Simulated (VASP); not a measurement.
**SbAs under changes of volume**

One of the cells (27.131 Å³/atom); the others are scaled copies at fixed shape and fractional positions:

```xyz
2
Lattice="2.0462 1.1814 3.7412 -2.0462 1.1814 3.7412 0.0000 -2.3627 3.7412" Properties=species:S:1:pos:R:3 pbc="T T T"
Sb    0.0000    0.0000    8.6523
As    0.0000    0.0000    2.5713
```

The cell is a database's computed one.

| Property | Result |
| --- | --- |
| Program | VASP 6.6.1 |
| Functional | PBE |
| Potentials or basis | VASP PAW PBE potentials, release 64 (Sb, As) |
| Cutoff | 520 eV |
| k mesh | 8 × 8 × 8 |
| Occupations | fermi-dirac, width 0.05 eV |
| Spin | no spin polarisation |

```tsv
volume (Å³/atom)	energy over the lowest point (meV/atom)	pressure (GPa)	largest force (eV/Å)
25.003	36.17	5.8	0.633
25.535	19.68	4.1	0.479
26.067	8.50	2.6	0.337
27.131	0.00	0.0	0.085
27.663	?	?	?
28.194	7.04	-2.1	0.133
```

Task: What does the run at 27.663 Å³/atom give?

Result: Energy over the lowest point 1.78 meV/atom; pressure -1.1 GPa; largest force 0.028 eV/Å.

Worked out: A Birch-Murnaghan fit of order 3 (a polynomial in V^(-2/3)) to the other rows has its minimum at 27.14 Å³/atom with B0 = V·E''(V) = 59 GPa and B' = 4.3 at fixed shape and positions, which overstates the stiffness. It gives 1.78 meV/atom at 27.663 Å³/atom, against the run's 1.78, and -dE/dV = -1.1 GPa, against -1.1.

Energies are extrapolated to zero smearing.

Timing: 6 timed runs behind this (PBE equation of state; inputs of 2 atoms) took 25 to 44 s of wall time each (median 36 s), on one MPI rank of Intel Xeon Platinum 8488C (Sapphire Rapids). Launch command: `mpirun -np 1 vasp_std > vasp.out`. The hosts were shared, so the times are rough.
